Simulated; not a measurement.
**K3NbHOF7 — ⁹³Nb nuclear quadrupole resonance**

Cell: an entry of the Crystallography Open Database (COD) whose atoms were relaxed with PBE, the cell held.

Space group C2/c (No. 15); a = 8.8400, b = 14.0500, c = 6.8300 Å, β = 93.43°.

| site | Wyckoff | site symmetry | x | y | z |
| --- | --- | --- | --- | --- | --- |
| K1 | 8f | 1 | 0.7733 | 0.8997 | 0.7794 |
| K5 | 4e | 2 | 0.5000 | 0.8445 | 0.2500 |
| Nb | 4e | 2 | 0.5000 | 0.3330 | 0.2500 |
| H | 4b | -1 | 0.5000 | 0.0000 | 0.0000 |
| O | 4e | 2 | 0.5000 | 0.4579 | 0.2500 |
| F13 | 8f | 1 | 0.6233 | 0.9797 | 0.4794 |
| F17 | 4e | 2 | 0.5000 | 0.1837 | 0.2500 |
| F19 | 8f | 1 | 0.4591 | 0.3173 | 0.5302 |
| F23 | 8f | 1 | 0.7830 | 0.8163 | 0.1755 |

One atom of each set is listed; the run and its k-mesh use a cell of 26 atoms with edges of 8.30, 8.30, 6.83 Å.

The numbers come from a DFT calculation (PBE, plane waves and PAW, scalar-relativistic, 420 eV cutoff, Γ-centred 3×3×3 k-points, Fermi–Dirac smearing 0.02 eV).

⁹³Nb: I = 9/2, Q = -320.0 mb (year-2017 value). Static lattice, zero field.

Task: Predict the zero-field ⁹³Nb lines of each site.

Result: For I = 9/2 and η = 0 the lines are |C_Q|/24 times 1, 2, 3 and 4; η shifts the lowest up most.

```csv
site,atoms,V_zz (10²¹ V/m²),C_Q (MHz),η,line frequencies (MHz)
Nb,2,-15.65,121,0.14,"5.90, 9.86, 15.1, 20.1"
```

At Nb V_zz points along its shortest bond, to O (within 1°).

Without spin–orbit coupling (the program notes it for Nb) the gradients can shift by some per cent, and by up to a factor of two, as the program warns.

Run time: the run behind this (26 atoms in its input) took 1.7 min on 4 threads of Intel Xeon at 2.7 GHz, with a peak memory of 1.6 GiB. The command was `dft run input.yaml --threads 4 --pin off --max-ram 8192MiB --backend cpu --events-out ev --progress --plain --runs-dir out`. The host was shared with other jobs. The program was a development build.
